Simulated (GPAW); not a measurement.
# PtS (P4_2/mmc) in GPAW: settings compared

The runs below take PtS through band structure, energy-loss spectrum, with PBEsol, r2SCAN, LDA+U.

Everything below comes from runs of GPAW 26.7.0. Logs are shortened: lines on timing, memory, paths and dates and some standing lists are left out, and cuts for length are marked. The log counts tension as positive stress, the text compression.

### 1 The structure

The structure is tetragonal, space group P4_2/mmc (No. 131). Conventional cell: a = 3.494 Å, b = 3.494 Å, c = 6.116 Å, α = 90.00°, β = 90.00°, γ = 90.00°. Pt (site symmetry mmm) has 4 S at 2.32 Å as nearest neighbours. S (site symmetry -4m2) has 4 Pt at 2.32 Å as nearest neighbours.

The cell comes from a database or a generator and needn't be the stable form of this composition.

### 2 Band structure, PBEsol

Contents of run.py:

```python
from ase import Atoms
from ase.dft.bandgap import bandgap
from ase.io import write
from ase.units import GPa
from gpaw import GPAW, PW, setup_paths

setup_paths.insert(0, '.')

atoms = Atoms(['Pt', 'Pt', 'S', 'S'],
              cell=[[3.49446173, 0.0, 0.0],
                    [0.0, 3.49446173, 0.0],
                    [0.0, 0.0, 6.11629389]],
              scaled_positions=[[0.0, 0.5, 0.0],
                                [0.5, 0.0, 0.5],
                                [0.0, 0.0, 0.25],
                                [0.0, 0.0, 0.75]],
              pbc=True)

calc = GPAW(mode=PW(600),
            xc='PBEsol',
            kpts={'size': (8, 8, 5), 'gamma': True},
            occupations={'name': 'fermi-dirac', 'width': 0.05},
            nbands=39,
            convergence={'density': 1e-05, 'energy': 1e-05},
            maxiter=150,
            txt='gpaw.txt')
atoms.calc = calc
energy = atoms.get_potential_energy()
forces = atoms.get_forces()
stress = atoms.get_stress()
calc.write('gs.gpw')
write('result.traj', atoms)
print(f'Energy: {energy:.6f} eV')
print('Forces (eV/A):')
print(forces.round(4))
print('Stress (GPa):', (stress / GPa).round(3))
print('Fermi level:', round(calc.get_fermi_level(), 4), 'eV')
print(f'Gap: {bandgap(calc)[0]:.4f} eV, direct: {bandgap(calc, direct=True)[0]:.4f} eV')

path = atoms.cell.bandpath('GXMGZRAZ,XR,MA', npoints=60, eps=1e-4)
bs_calc = calc.fixed_density(kpts=path, symmetry='off', nbands=57,
                             convergence={'bands': 'CBM+6.0', 'eigenstates': 1e-6}, txt='bands.txt')
bs = bs_calc.band_structure()
bs.write('bs.json')
print(f'Gap on the path: {bandgap(bs_calc)[0]:.4f} eV')
```

Potentials or basis: PAW data sets generated in the run's folder for this functional, pw.

Launch:

```bash
$ gpaw-setup -f PBEsol Pt S
$ OMP_NUM_THREADS=1 python run.py
```

gpaw.txt:

```text
__  _  _
 | _ |_)|_||  |
 |__||  | ||/\| - 26.7.0

Input parameters:
  mode=PW(ecut=600.0),
  convergence={'density': 1e-05, 'energy': 1e-05},
  kpts=MonkhorstPack(size=(8, 8, 5), gamma=True),
  maxiter=150,
  nbands=39,
  occupations=Occupations(name='fermi-dirac', width=0.05),
  xc=XC(name='PBEsol')

Diagonalizing LCAO Hamiltonian
Converting LCAO to pw mode
   .--------.
  /|        |
 * |        |
 | |        |
 S |        |
 | |        |
 | | Pt     |
 | |        |
 S .--------.
 |Pt       /
 *--------*

Atoms  # Å, Bohr magnetons
|   | symbol |        x |        y |        z |    initial magnetic moments |
|---|--------|----------|----------|----------|-----------------------------|
| 0 |     Pt | 0.000000 | 1.747231 | 0.000000 | ( 0.0000,  0.0000,  0.0000) |
| 1 |     Pt | 1.747231 | 0.000000 | 3.058147 | ( 0.0000,  0.0000,  0.0000) |
| 2 |      S | 0.000000 | 0.000000 | 1.529073 | ( 0.0000,  0.0000,  0.0000) |
| 3 |      S | 0.000000 | 0.000000 | 4.587220 | ( 0.0000,  0.0000,  0.0000) |

Unit cell  # Å
| periodic |        x |        y |        z |  lengths |    angles |
|----------|----------|----------|----------|----------|-----------|
|      yes | 3.494462 | 0.000000 | 0.000000 | 3.494462 | 90.000000 |
|      yes | 0.000000 | 3.494462 | 0.000000 | 3.494462 | 90.000000 |
|      yes | 0.000000 | 0.000000 | 6.116294 | 6.116294 | 90.000000 |

Number of symmetries: 8
Symmetry operations  # r_c * U_cc + t_c -> r_c
|   | kind |            matrix            |
|---|------|------------------------------|
| 0 |  E   |  1, 0, 0,  0, 1, 0,  0, 0, 1 |
| 1 |  σ   |  1, 0, 0,  0, 1, 0,  0, 0,-1 |
| 2 |  σ   |  1, 0, 0,  0,-1, 0,  0, 0, 1 |
| 3 |  C2  |  1, 0, 0,  0,-1, 0,  0, 0,-1 |
| 4 |  σ   | -1, 0, 0,  0, 1, 0,  0, 0, 1 |
| 5 |  C2  | -1, 0, 0,  0, 1, 0,  0, 0,-1 |
| 6 |  C2  | -1, 0, 0,  0,-1, 0,  0, 0, 1 |
| 7 |  i   | -1, 0, 0,  0,-1, 0,  0, 0,-1 |

BZ-sampling:
  Number of BZ points: 320
  Number of IBZ points: 75

  Monkhorst-Pack size: [8, 8, 5]
  Monkhorst-Pack shift: [0.0625, 0.0625, 0.0]

K-points  # in reciprocal-cell coordinates
|     |                                coordinates |     weight |
|-----|--------------------------------------------|------------|
|   0 | (  0.00000000,   0.00000000,   0.00000000) | 0.00312500 |
|   1 | (  0.00000000,   0.00000000,   0.20000000) | 0.00625000 |
|   2 | (  0.00000000,   0.00000000,   0.40000000) | 0.00625000 |
|   3 | (  0.00000000,   0.12500000,   0.00000000) | 0.00625000 |
|   4 | (  0.00000000,   0.12500000,   0.20000000) | 0.01250000 |
|   5 | (  0.00000000,   0.12500000,   0.40000000) | 0.01250000 |
|   6 | (  0.00000000,   0.25000000,   0.00000000) | 0.00625000 |
|   7 | (  0.00000000,   0.25000000,   0.20000000) | 0.01250000 |
|   8 | (  0.00000000,   0.25000000,   0.40000000) | 0.01250000 |
|   9 | (  0.00000000,   0.37500000,   0.00000000) | 0.00625000 |
| ... |                                            |            |
|  74 | (  0.50000000,   0.50000000,   0.40000000) | 0.00625000 |

Plane wave coefficients: 2524
Cutoff: 600.0 eV

Spin-components: 1 (collinear spins)
Bands:           39
Projectors:      22
Spin-degeneracy: 2
Datatype:        complex128

Parallelization:
  kpt:    1
  domain: 1
  band:   1

Density:
  Valence electrons: 44.0
  Components: 1
  Grid points: [20 20 35]
  Charge: 0.0  # |e|

Potential:
  Grid points: [20 20 35]

species:
  Pt:
    name:    Platinum
    Z:       78.0
    valence: 16
    core:    62
    charge:  0.0  # [|e|]
    compensation charges:
      type: gauss
      rc: 0.41  # [Å]
      lmax: 2
    cutoffs:
      filter: 2.26  # [Å]
      core: 2.26  # [Å]
    projectors
    | kind |    occ | energy [eV] | rcut [Å] |
    |------|--------|-------------|----------|
    |   6s |  1.000 |      -5.666 |    1.307 |
    |   5p |  6.000 |     -56.073 |    1.371 |
    |   6p |  0.000 |      -0.783 |    1.371 |
    |   5d |  9.000 |      -6.179 |    1.307 |
    |    s |        |      21.545 |    1.307 |
    |    d |        |      21.032 |    1.307 |

    Using partial waves for Pt as LCAO basis

  S:
    name:    Sulfur
    Z:       16.0
    valence: 6
    core:    10
    charge:  0.0  # [|e|]
    compensation charges:
      type: gauss
      rc: 0.24  # [Å]
      lmax: 2
    cutoffs:
      filter: 1.77  # [Å]
      core: 1.66  # [Å]
    projectors
    | kind |    occ | energy [eV] | rcut [Å] |
    |------|--------|-------------|----------|
    |   3s |  2.000 |     -17.192 |    0.974 |
    |   3p |  4.000 |      -6.978 |    0.979 |
    |    s |        |      10.020 |    0.974 |
    |    p |        |      20.234 |    0.979 |
    |    d |        |       0.000 |    0.900 |

    Using partial waves for S as LCAO basis

Reference energy: -1022151.580662  # eV

eigensolver:
  PPCG
  Converge bands: occupied
  niter=2

density mixing:
  MSR1-Mixer
  Pratt-step length: 0.05
  Maximum mixing coefficient: 0.75
  Old densities: 10
  SVD Regularization: 0.005
  Good broyden scale: 1.0
  Trust region scale: 1.0
  Backstep threshold: 4.0
  History deletion threshold: 6.0
  Fourier metric: weight=20.0, sigma=0.015

occupation numbers:
  Fermi-Dirac:
    width: 0.0500  # eV

poisson solver:
  ecut: 4800.0  # eV

xc functional:
  name: PBEsol with 2 nearest neighbor stencil

convergence criteria:
- Maximum integral of absolute [dens]ity change: 1e-05 electrons / valence electron
- Maximum [total energy] change in last 3 cyles: 1e-05 eV / valence electron
- Maximum integral of absolute [eigenst]ate change: 4e-08 eV^2 / valence electron
maximum number of iterations: 150

SCF iterations
|iter     | |      energy | eigst |  dens |
|---------|-|-------------|-------|-------|
|iter:   1| |  -25.854256 | +0.63 |       |
|iter:   2| |  -26.023070 | -1.08 | -1.19 |
|iter:   3| |  -27.614046 | -0.85 | -1.20 |
|iter:   4| |  -25.118886 | -1.28 | -1.10 |
|iter:   5| |  -25.119881 | -2.66 | -1.84 |
|iter:   6| |  -25.073309 | -3.30 | -2.05 |
|iter:   7| |  -25.073053 | -4.21 | -2.63 |
|iter:   8| |  -25.073133c| -5.22 | -3.25 |
|iter:   9| |  -25.073158c| -5.84 | -3.69 |
|iter:  10| |  -25.073159c| -7.48c| -4.67 |
|iter:  11| |  -25.073159c| -7.85c| -4.94 |
|iter:  12| |  -25.073159c| -8.49c| -5.62c|

Converged in 12 steps
Energy contributions relative to reference atoms: (reference = -1022151.580662)

Energy contributions:
  Kinetic:          -9.710521
  Coulomb:           5.576394
  Zero:             -1.024923
  External:          0.000000
  Xc:              -19.913942
  Entropy:          -0.000334
  Spinorbit:         0.000000
  ----------------------------
  Free energy:     -25.073326
  Extrapolated:    -25.073159

dipole moment: (-34.338632, -34.338632, -20.990660)  # |e|*Ang

Fermi level: 7.445
Eigenvalues  # (at kpt = [0.000, 0.000, 0.000])
| band index |      eig [eV] | occ [0-2] |
|------------|---------------|-----------|
|          0 |       -45.614 |     2.000 |
|        ... |               |           |
|         14 |         4.508 |     2.000 |
|         15 |         4.508 |     2.000 |
|         16 |         5.045 |     2.000 |
|         17 |         5.045 |     2.000 |
|         18 |         5.079 |     2.000 |
|         19 |         5.324 |     2.000 |
[... 8 lines left out ...]
|         28 |        14.755 |     0.000 |
|         29 |        14.755 |     0.000 |
|        ... |               |           |
|         38 |        24.448 |     0.000 |

Gap: 0.342 eV
Transition (v -> c):
  (s=0, k=72, n=21, [0.50, 0.50, 0.00]) -> (s=0, k=72, n=22, [0.50, 0.50, 0.00])
No difference between direct/indirect transitions

Forces  # eV/Ang
|       x |       y |        z |
|---------|---------|----------|
| 0.00000 | 0.00000 |  0.00000 |  # Pt   0
| 0.00000 | 0.00000 |  0.00000 |  # Pt   1
| 0.00000 | 0.00000 |  0.00001 |  # S    2
| 0.00000 | 0.00000 | -0.00001 |  # S    3

Stress tensor  # eV/Ang^3
|        x |        y |        z |
|----------|----------|----------|
| 0.015163 | 0.000000 | 0.000000 |
| 0.000000 | 0.015163 | 0.000000 |
| 0.000000 | 0.000000 | 0.022739 |

# Writing to gs.gpw (mode='')
```

It took 6.6 min on 1 thread of Intel Xeon at 2.50GHz (Skylake/Cascade Lake), shared host; peak memory 0.51 GiB.

What came out:

- Free energy: -25.0733 eV
- Pressure: -2.8 GPa
- Band gap on the k mesh: 0.34 eV, direct
- Band gap along the path: 0.34 eV, direct

Stress tensor (GPa, compression positive):
```
-2.43  0.00  0.00
 0.00 -2.43  0.00
 0.00  0.00 -3.64
```

Levels at the corners of the path, in eV from the valence-band top:
| point | band 19 | band 20 | band 21 | band 22 | band 23 | band 24 | band 25 | band 26 |
| --- | --- | --- | --- | --- | --- | --- | --- | --- |
| Γ | -2.14 | -1.90 | -1.84 | -1.45 | 3.38 | 3.38 | 3.55 | 5.10 |
| X | -2.11 | -0.96 | -0.44 | -0.35 | 1.31 | 2.59 | 2.73 | 4.94 |
| M | -2.37 | -1.90 | 0.00 | 0.00 | 0.34 | 1.25 | 4.18 | 5.79 |
| Γ | -2.14 | -1.90 | -1.84 | -1.45 | 3.38 | 3.38 | 3.55 | 5.10 |
| Z | -2.00 | -2.00 | -0.34 | -0.34 | 1.45 | 1.45 | 5.57 | 5.57 |
| R | -2.00 | -1.89 | -1.81 | -0.54 | 2.04 | 3.42 | 3.76 | 5.56 |
| A | -1.13 | -1.13 | -0.21 | -0.21 | 1.60 | 1.60 | 3.28 | 3.28 |
| Z | -2.00 | -2.00 | -0.34 | -0.34 | 1.45 | 1.45 | 5.57 | 5.57 |
| X | -2.11 | -0.96 | -0.44 | -0.35 | 1.31 | 2.59 | 2.73 | 4.94 |
| R | -2.00 | -1.89 | -1.81 | -0.54 | 2.04 | 3.42 | 3.76 | 5.56 |
| M | -2.37 | -1.90 | 0.00 | 0.00 | 0.34 | 1.25 | 4.18 | 5.79 |
| A | -1.13 | -1.13 | -0.21 | -0.21 | 1.60 | 1.60 | 3.28 | 3.28 |

Caveat: spin-orbit coupling is left out, which moves the levels of the heavy elements.

### 3 Band structure, PBEsol, spin-orbit coupling, no magnetisation

Edit run.py of step 2 so:

```diff
@@ -1 +1,2 @@
+import numpy as np
 from ase import Atoms
@@ -5,2 +6,3 @@
 from gpaw import GPAW, PW, setup_paths
+from gpaw.spinorbit import soc_eigenstates
 
@@ -45 +47,7 @@
 print(f'Gap on the path: {bandgap(bs_calc)[0]:.4f} eV')
+
+soc = soc_eigenstates(bs_calc, theta=54.7, phi=45)
+np.savetxt('soc_bands.dat', soc.eigenvalues(), fmt='%.4f')
+mesh = soc_eigenstates('gs.gpw', theta=54.7, phi=45)
+np.savetxt('soc_mesh.dat', mesh.eigenvalues(), fmt='%.4f')
+print('Fermi level with spin-orbit coupling:', round(mesh.fermi_level, 4), 'eV')
```

Potentials or basis: PAW data sets generated in the run's folder for this functional, pw.

Launch:

```bash
$ gpaw-setup -f PBEsol Pt S
$ OMP_NUM_THREADS=1 python run.py
```

gpaw.txt:

```text
__  _  _
 | _ |_)|_||  |
 |__||  | ||/\| - 26.7.0

Input parameters:
  mode=PW(ecut=600.0),
  convergence={'density': 1e-05, 'energy': 1e-05},
  kpts=MonkhorstPack(size=(8, 8, 5), gamma=True),
  maxiter=150,
  nbands=39,
  occupations=Occupations(name='fermi-dirac', width=0.05),
  xc=XC(name='PBEsol')

Diagonalizing LCAO Hamiltonian
Converting LCAO to pw mode
   .--------.
  /|        |
 * |        |
 | |        |
 S |        |
 | |        |
 | | Pt     |
 | |        |
 S .--------.
 |Pt       /
 *--------*

Atoms  # Å, Bohr magnetons
|   | symbol |        x |        y |        z |    initial magnetic moments |
|---|--------|----------|----------|----------|-----------------------------|
| 0 |     Pt | 0.000000 | 1.747231 | 0.000000 | ( 0.0000,  0.0000,  0.0000) |
| 1 |     Pt | 1.747231 | 0.000000 | 3.058147 | ( 0.0000,  0.0000,  0.0000) |
| 2 |      S | 0.000000 | 0.000000 | 1.529073 | ( 0.0000,  0.0000,  0.0000) |
| 3 |      S | 0.000000 | 0.000000 | 4.587220 | ( 0.0000,  0.0000,  0.0000) |

Unit cell  # Å
| periodic |        x |        y |        z |  lengths |    angles |
|----------|----------|----------|----------|----------|-----------|
|      yes | 3.494462 | 0.000000 | 0.000000 | 3.494462 | 90.000000 |
|      yes | 0.000000 | 3.494462 | 0.000000 | 3.494462 | 90.000000 |
|      yes | 0.000000 | 0.000000 | 6.116294 | 6.116294 | 90.000000 |

Number of symmetries: 8
Symmetry operations  # r_c * U_cc + t_c -> r_c
|   | kind |            matrix            |
|---|------|------------------------------|
| 0 |  E   |  1, 0, 0,  0, 1, 0,  0, 0, 1 |
| 1 |  σ   |  1, 0, 0,  0, 1, 0,  0, 0,-1 |
| 2 |  σ   |  1, 0, 0,  0,-1, 0,  0, 0, 1 |
| 3 |  C2  |  1, 0, 0,  0,-1, 0,  0, 0,-1 |
| 4 |  σ   | -1, 0, 0,  0, 1, 0,  0, 0, 1 |
| 5 |  C2  | -1, 0, 0,  0, 1, 0,  0, 0,-1 |
| 6 |  C2  | -1, 0, 0,  0,-1, 0,  0, 0, 1 |
| 7 |  i   | -1, 0, 0,  0,-1, 0,  0, 0,-1 |

BZ-sampling:
  Number of BZ points: 320
  Number of IBZ points: 75

  Monkhorst-Pack size: [8, 8, 5]
  Monkhorst-Pack shift: [0.0625, 0.0625, 0.0]

K-points  # in reciprocal-cell coordinates
|     |                                coordinates |     weight |
|-----|--------------------------------------------|------------|
|   0 | (  0.00000000,   0.00000000,   0.00000000) | 0.00312500 |
|   1 | (  0.00000000,   0.00000000,   0.20000000) | 0.00625000 |
|   2 | (  0.00000000,   0.00000000,   0.40000000) | 0.00625000 |
|   3 | (  0.00000000,   0.12500000,   0.00000000) | 0.00625000 |
|   4 | (  0.00000000,   0.12500000,   0.20000000) | 0.01250000 |
|   5 | (  0.00000000,   0.12500000,   0.40000000) | 0.01250000 |
|   6 | (  0.00000000,   0.25000000,   0.00000000) | 0.00625000 |
|   7 | (  0.00000000,   0.25000000,   0.20000000) | 0.01250000 |
|   8 | (  0.00000000,   0.25000000,   0.40000000) | 0.01250000 |
[... 74 lines left out ...]

    Using partial waves for S as LCAO basis

Reference energy: -1022151.580662  # eV

eigensolver:
  PPCG
  Converge bands: occupied
  niter=2

density mixing:
  MSR1-Mixer
  Pratt-step length: 0.05
  Maximum mixing coefficient: 0.75
  Old densities: 10
  SVD Regularization: 0.005
  Good broyden scale: 1.0
  Trust region scale: 1.0
  Backstep threshold: 4.0
  History deletion threshold: 6.0
  Fourier metric: weight=20.0, sigma=0.015

occupation numbers:
  Fermi-Dirac:
    width: 0.0500  # eV

poisson solver:
  ecut: 4800.0  # eV

xc functional:
  name: PBEsol with 2 nearest neighbor stencil

convergence criteria:
- Maximum integral of absolute [dens]ity change: 1e-05 electrons / valence electron
- Maximum [total energy] change in last 3 cyles: 1e-05 eV / valence electron
- Maximum integral of absolute [eigenst]ate change: 4e-08 eV^2 / valence electron
maximum number of iterations: 150

SCF iterations
|iter     | |      energy | eigst |  dens |
|---------|-|-------------|-------|-------|
|iter:   1| |  -25.854256 | +0.63 |       |
|iter:   2| |  -26.023070 | -1.08 | -1.19 |
|iter:   3| |  -27.614046 | -0.85 | -1.20 |
|iter:   4| |  -25.118886 | -1.28 | -1.10 |
|iter:   5| |  -25.119881 | -2.66 | -1.84 |
|iter:   6| |  -25.073309 | -3.30 | -2.05 |
|iter:   7| |  -25.073053 | -4.21 | -2.63 |
|iter:   8| |  -25.073133c| -5.22 | -3.25 |
|iter:   9| |  -25.073158c| -5.84 | -3.69 |
|iter:  10| |  -25.073159c| -7.48c| -4.67 |
|iter:  11| |  -25.073159c| -7.85c| -4.94 |
|iter:  12| |  -25.073159c| -8.49c| -5.62c|

Converged in 12 steps
Energy contributions relative to reference atoms: (reference = -1022151.580662)

Energy contributions:
  Kinetic:          -9.710521
  Coulomb:           5.576394
  Zero:             -1.024923
  External:          0.000000
  Xc:              -19.913942
  Entropy:          -0.000334
  Spinorbit:         0.000000
  ----------------------------
  Free energy:     -25.073326
  Extrapolated:    -25.073159

dipole moment: (-34.338632, -34.338632, -20.990660)  # |e|*Ang

Fermi level: 7.445
Eigenvalues  # (at kpt = [0.000, 0.000, 0.000])
| band index |      eig [eV] | occ [0-2] |
|------------|---------------|-----------|
|          0 |       -45.614 |     2.000 |
|        ... |               |           |
|         14 |         4.508 |     2.000 |
|         15 |         4.508 |     2.000 |
|         16 |         5.045 |     2.000 |
|         17 |         5.045 |     2.000 |
|         18 |         5.079 |     2.000 |
|         19 |         5.324 |     2.000 |
[... 8 lines left out ...]
|         28 |        14.755 |     0.000 |
|         29 |        14.755 |     0.000 |
|        ... |               |           |
|         38 |        24.448 |     0.000 |

Gap: 0.342 eV
Transition (v -> c):
  (s=0, k=72, n=21, [0.50, 0.50, 0.00]) -> (s=0, k=72, n=22, [0.50, 0.50, 0.00])
No difference between direct/indirect transitions

Forces  # eV/Ang
|        x |       y |        z |
|----------|---------|----------|
|  0.00000 | 0.00000 |  0.00000 |  # Pt   0
| -0.00000 | 0.00000 |  0.00000 |  # Pt   1
|  0.00000 | 0.00000 |  0.00001 |  # S    2
|  0.00000 | 0.00000 | -0.00001 |  # S    3

Stress tensor  # eV/Ang^3
|        x |        y |        z |
|----------|----------|----------|
| 0.015163 | 0.000000 | 0.000000 |
| 0.000000 | 0.015163 | 0.000000 |
| 0.000000 | 0.000000 | 0.022739 |

# Writing to gs.gpw (mode='')
```

bands.txt:

```text
Diagonalizing LCAO Hamiltonian
Converting LCAO to pw mode
convergence criteria:
- Maximum integral of absolute [eigenst]ate change: 1e-06 eV^2 / valence electron
maximum number of iterations: 150

SCF iterations
|iter     | |      energy | eigst |  dens |
|---------|-|-------------|-------|-------|
|iter:   1| |             | +0.93 |       |
[... 66 lines left out ...]
         [0.        , 0.5       , 0.25      ],
         [0.        , 0.5       , 0.375     ],
         [0.        , 0.5       , 0.5       ],
         [0.5       , 0.5       , 0.        ],
         [0.5       , 0.5       , 0.125     ],
         [0.5       , 0.5       , 0.25      ],
         [0.5       , 0.5       , 0.375     ],
         [0.5       , 0.5       , 0.5       ]])),
  maxiter=150,
  nbands=57,
  occupations=Occupations(name='fermi-dirac', width=0.05),
  symmetry=Symmetry(point_group=False, time_reversal=False),
  xc=XC(name='PBEsol')
```

Run time: 5.8 min. Hardware: 1 thread of Intel Xeon at 2.50GHz (Skylake/Cascade Lake), shared host; peak memory 0.63 GiB.

What came out:

| Property | Result |
| --- | --- |
| Free energy | -25.0733 eV |
| Pressure | -2.8 GPa |
| Band gap on the k mesh | 0.27 eV, direct |
| Band gap along the path | 0.26 eV, direct |

Stress tensor (GPa, compression positive):
```
-2.43  0.00  0.00
 0.00 -2.43  0.00
 0.00  0.00 -3.64
```

Levels at the corners of the path, in eV from the valence-band top:
```tsv
point	band 42	band 43	band 44	band 45	band 46	band 47
Γ	-1.77	-1.69	-1.69	2.96	2.96	3.29
X	-0.51	-0.41	-0.41	1.07	1.07	2.36
M	-0.27	0.00	0.00	0.26	0.26	1.07
Γ	-1.77	-1.69	-1.69	2.96	2.96	3.29
Z	-0.50	-0.50	-0.50	1.26	1.26	1.26
R	-1.89	-0.56	-0.56	1.81	1.81	3.21
A	-0.35	-0.35	-0.35	1.42	1.42	1.42
Z	-0.50	-0.50	-0.50	1.26	1.26	1.26
X	-0.51	-0.41	-0.41	1.07	1.07	2.36
R	-1.89	-0.56	-0.56	1.81	1.81	3.21
M	-0.27	0.00	0.00	0.26	0.26	1.07
A	-0.35	-0.35	-0.35	1.42	1.42	1.42
```

Caveat: spin-orbit coupling was added after a scalar SCF, so levels and gaps hold it while energy, forces, pressure and moments don't; this program's spin-orbit splittings come out too wide for heavy elements. As with any semilocal functional, this PBEsol gap is likely too small.

(Part 1 of 2 ends here.)
